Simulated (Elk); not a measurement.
**Core levels of Si**

```
CELL_PARAMETERS angstrom
3.83132 0.00000 0.00000
-1.91566 3.31802 0.00000
0.00000 0.00000 6.33262
ATOMIC_POSITIONS crystal
Si 0.33333 0.66667 0.06301
Si 0.66667 0.33333 0.56301
Si 0.33333 0.66667 0.43699
Si 0.66667 0.33333 0.93699
```

Atoms are numbered in the order listed.

Structure from Materials Project entry mp-165 (possibly hypothetical), not relaxed further.

All numbers below come from Elk 11.2.3 with local patches, DFT, PBE, all-electron APW+lo, Dirac cores, scalar-relativistic bands.

Settings: a Γ-centred 7×7×4 k mesh, Fermi–Dirac smearing of 0.0136 eV, R·Kmax = 8 on the mean sphere radius, lmax = 10, no spin polarisation; local orbitals for empty d or f shells were added to the species files; no run of a second program bears this one out, and levels, gaps and moments can depend on Elk's basis and start.

Levels are Kohn–Sham eigenvalues in eV below the valence-band top. Cores are solved by the Dirac equation on point nuclei, without Breit or QED terms; the bands are scalar-relativistic. These are initial-state values: measured binding energies are usually larger (except deep s levels of the heaviest atoms), while splittings and shifts carry over better.

(1) List the core levels of Si1.

(2) What are the spin–orbit splittings of the core shells of Si1?

Shifts from these values (positive: deeper below the valence-band top) under changes of the run:

```json
{"change": "volume scaled by 0.96", "Si1 1s (eV)": "?", "Si1 2p3/2 (eV)": "-0.04"}
{"change": "volume scaled by 0.99", "Si1 1s (eV)": "-0.02", "Si1 2p3/2 (eV)": "-0.01"}
{"change": "volume scaled by 1.02", "Si1 1s (eV)": "+0.04", "Si1 2p3/2 (eV)": "+0.02"}
{"change": "volume scaled by 1.06", "Si1 1s (eV)": "+0.12", "Si1 2p3/2 (eV)": "+0.07"}
{"change": "volume scaled by 0.94", "Si1 1s (eV)": "?", "Si1 2p3/2 (eV)": "-0.06"}
{"change": "volume scaled by 0.98", "Si1 1s (eV)": "-0.04", "Si1 2p3/2 (eV)": "-0.02"}
{"change": "volume scaled by 1.01", "Si1 1s (eV)": "+0.02", "Si1 2p3/2 (eV)": "+0.01"}
{"change": "volume scaled by 1.04", "Si1 1s (eV)": "+0.08", "Si1 2p3/2 (eV)": "+0.05"}
```

(3) Fill in "Si1 1s (eV)" for the row "volume scaled by 0.94".

(4) What belongs in the row "volume scaled by 0.96", column "Si1 1s (eV)"?

Answers

(1) 1s 1780.12, 2s 134.03, 2p1/2 90.50, 2p3/2 89.85.

(2) 2p 0.65 eV.

(3) -0.13.

(4) -0.08.

Time and hardware: 9 timed runs behind this (inputs of 4 atoms) took 57 s to 2.2 min of wall time each (median 72 s), on one thread of Arm Neoverse V2 or Intel Xeon Platinum 8488C (Sapphire Rapids). Launch command: `OMP_NUM_THREADS=1 elk`. The hosts were shared, so the times are rough.
